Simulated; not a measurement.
# Polymorphs of Zr₃Hg

The calculation used an electronic-structure code, DFT PBE, scalar-relativistic, plane waves, PAW. Settings: cutoff 420 eV, Γ-centred meshes no coarser than 0.19 Å⁻¹ for metals and 0.3 Å⁻¹ for insulators (2π included), Gaussian smearing.

All energies are static (0 K, no zero-point motion). Larger cells and other orderings weren't all tried, so the list isn't exhaustive. The k mesh leaves about 4 meV/atom of noise in metals. Spin–orbit coupling is left out. No run is spin-polarised.

| # | started from | space group | atoms | V (Å³/atom) | ΔE (meV/atom) | gap on mesh (eV) |
| --- | --- | --- | --- | --- | --- | --- |
| 1 | database cell | Pm-3n (No. 223) | 8 | 21.9 | 0 | 0.00 |
| 2 | Ni3Sn (D0_19) type | P6_3/mmc (No. 194) | 8 | 22.1 | 104 | 0.00 |
| 3 | BiF3 (D0_3) type | Fm-3m (No. 225) | 4 | 21.8 | 197 | 0.00 |
| 4 | Na3As type | P6_3/mmc (No. 194) | 8 | 23.4 | 319 | 0.00 |

The lowest structure: Space group Pm-3n (No. 223), cubic, a = 5.596 Å. Zr is coordinated by 2 Zr at 2.80 Å, 4 Hg at 3.13 Å and 8 Zr at 3.43 Å; Hg is coordinated by 12 Zr at 3.13 Å. Its energy against the elements is -0.19 eV/atom. Energies over the elements count from the lowest elemental structures computed at the same level, with no empirical corrections.

Space group Pm-3n (No. 223). a = 5.596 Å, b = 5.596 Å, c = 5.596 Å, α = 90.00°, β = 90.00°, γ = 90.00°
| atom | site | symmetry | x | y | z |
| --- | --- | --- | --- | --- | --- |
| Zr | 6c | -4m.2 | 0.2500 | 0.0000 | 0.5000 |
| Hg | 2a | m-3. | 0.0000 | 0.0000 | 0.0000 |

The second: Space group P6_3/mmc (No. 194), hexagonal, a = 6.255 Å, c = 5.222 Å. Zr is coordinated by 8 Zr at 3.09–3.19 Å and 4 Hg at 3.13–3.16 Å; Hg has 12 Zr at 3.13–3.16 Å.

Cost: 8 of the runs behind this took 11 s to 7.9 min of wall time each (median 52 s), on one thread of AMD EPYC 9R45 (Zen 5) or Arm Neoverse V2 (where recorded). Some hosts were shared, and the program was a development build.
